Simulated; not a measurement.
The elements of this relaxed crystal are hidden behind letters.

```
lattice vectors (Å)
   6.1286   -1.9046    0.0000
   6.1286    1.9046    0.0000
  -1.9793    0.0000    6.2042
fractional positions
X 0.1055 0.1055 0.2333
X 0.8945 0.8945 0.7667
Z 0.2007 0.2007 0.8202
Z 0.7993 0.7993 0.1798
Q 0.1409 0.1409 0.5252
Q 0.8591 0.8591 0.4748
Q 0.2619 0.2619 0.1419
Q 0.7381 0.7381 0.8581
Q 0.0571 0.0571 0.8637
Q 0.9429 0.9429 0.1363
Q 0.6415 0.6415 0.2037
Q 0.3585 0.3585 0.7963
```

These are results of DFT PBE, scalar-relativistic, plane waves, PAW, not measurements. Settings of the last relaxation (12-atom cell): 420 eV, 6×6×4 k points, Gaussian smearing of 0.02 eV, no spin polarisation.

* Space group: C2/m (No. 12)
* Conventional cell: a = 12.257 Å, b = 3.809 Å, c = 6.512 Å, β = 107.7°
* Volume per atom: 12.07 Å³
* Density: 6.24 g/cm³
* Energy over the elements: −2.927 eV/atom
* Gap on the 6×6×4 mesh of the 12-atom cell: 4.18 eV

Energies are uncorrected and count from the elements' standard states at the same level.

Task: X is a d-block element of period 6, Z is a p-block element of period 3 and Q is a p-block element of period 2. Which elements are they?

Result: X = Ta, Z = Al, Q = O, so the formula is TaAlO4. Density times volume gives a mean mass of 6.24 × 12.07/1.6605 = 45.4 u per atom, and this set has 45.3 u. Ta is surrounded by 4 O at 1.82–1.98 Å, 1 O at 2.17 Å, 1 O at 2.30 Å and 3 Al at 3.15–3.24 Å; Al is surrounded by 6 O at 1.84–2.00 Å, 2 Al at 2.98 Å and 3 Ta at 3.15–3.24 Å; around O on its first site lie 1 Ta at 1.82 Å and 1 Al at 1.84 Å; 3 more sites not described. Other sets within the hints have nearly the same mass, so mass alone doesn't settle it; this one was computed.

These runs have no spin–orbit coupling, which can matter for Ta. Kohn–Sham gaps at this level usually fall short of measured ones. A structure relaxed within its symmetry needn't be a true minimum.

Wall time of the runs with 12 atoms in the input, where recorded: PBE single point, 8.9 s; PBE cell relaxation (2 runs), 53 to 58 s each. They ran on one thread of Intel Xeon 6975P-C (Granite Rapids). Launch command: `dft run input.yaml --threads 1 --pin off --max-ram 2560MiB --backend cpu --events-out ev --progress --plain --runs-dir out`. This isn't a like-for-like benchmark. The hosts were shared, so the times are rough. The program was a development build.
